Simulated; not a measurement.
# Field gradients at the nuclei in TaTiAlO₆

The cell is a Materials Project structure (computed, not necessarily an observed phase), taken as it stands.

```cif
data_TaTiAlO6
_symmetry_space_group_name_H-M 'P4_2nm'
_symmetry_Int_Tables_number 102
_cell_length_a 4.6268
_cell_length_b 4.6268
_cell_length_c 8.9343
_cell_angle_alpha 90.000
_cell_angle_beta 90.000
_cell_angle_gamma 90.000
loop_
_atom_site_label
_atom_site_type_symbol
_atom_site_symmetry_multiplicity
_atom_site_Wyckoff_symbol
_atom_site_fract_x
_atom_site_fract_y
_atom_site_fract_z
Ti Ti 2 a 0.5000 0.5000 0.4981
Ta Ta 2 a 0.5000 0.5000 0.8333
Al Al 2 a 0.5000 0.5000 0.1673
O7 O 4 c 0.2006 0.7994 0.1661
O8 O 4 c 0.1951 0.8049 0.5047
O9 O 4 c 0.1915 0.8085 0.8298
```

One atom of each set is listed.

Level of theory: DFT, PBE, plane waves and PAW, scalar-relativistic, 420 eV cutoff, Γ-centred 5×5×3 k-points, Fermi–Dirac smearing 0.02 eV.

C_Q = eQV_zz/h, which is 24.18 MHz for Q = 1 b and V_zz = 10²¹ V/m²; η = (V_xx − V_yy)/V_zz.

49Ti: I = 7/2, Q = 247.0 mb; 181Ta: I = 7/2, Q = 3170 mb; ²⁷Al: I = 5/2, Q = 146.6 mb; 17O: I = 5/2, Q = -25.58 mb. Quadrupole moments are those of Pyykkö's year-2017 table.

(1) Give the quadrupolar parameters of the distinct sites.

## Answers

(1) 

| site | atoms | first shell | V_xx, V_yy, V_zz (10²¹ V/m²) | η | C_Q (MHz) |
| --- | --- | --- | --- | --- | --- |
| Ti | 2 | 6 O at 1.96–2.00 Å | 0.24, 1.62, -1.86 | 0.74 | -11.1 |
| Ta | 2 | 6 O at 1.99–2.02 Å | 4.65, 11.31, -15.96 | 0.42 | -1223 |
| Al | 2 | 6 O at 1.92–1.96 Å | -0.20, -0.54, 0.74 | 0.46 | 2.63 |
| O7 | 4 | 1 Al at 1.96 Å, 1 Ta at 1.99 Å, 1 Ti at 1.99 Å | -0.17, -3.52, 3.69 | 0.91 | -2.28 |
| O8 | 4 | 1 Al at 1.93 Å, 1 Ta at 1.99 Å, 1 Ti at 2.00 Å | 0.056, 2.98, -3.03 | 0.96 | 1.88 |
| O9 | 4 | 1 Al at 1.92 Å, 1 Ti at 1.96 Å, 1 Ta at 2.02 Å | 0.81, 2.23, -3.04 | 0.47 | 1.88 |

At O9 V_zz stands upright on the plane through its three neighbours (within 1°).

Without spin–orbit coupling the gradients at and beside Ta can be off by some per cent, at some sites by more. With these PAW files V_zz is typically within 2 to 3 % of all-electron values, but misses above 10 % occur on Ta. Where η is near 1 the sign of V_zz means little.

Run time: the run behind this (18 atoms in its input) took 33 s of wall time on one thread of Arm Neoverse V1. Command: `dft run input.yaml --threads 1 --pin off --max-ram 2560MiB --backend cpu --events-out ev --progress --plain --runs-dir out`. The host was shared with other jobs. The program was a development build.
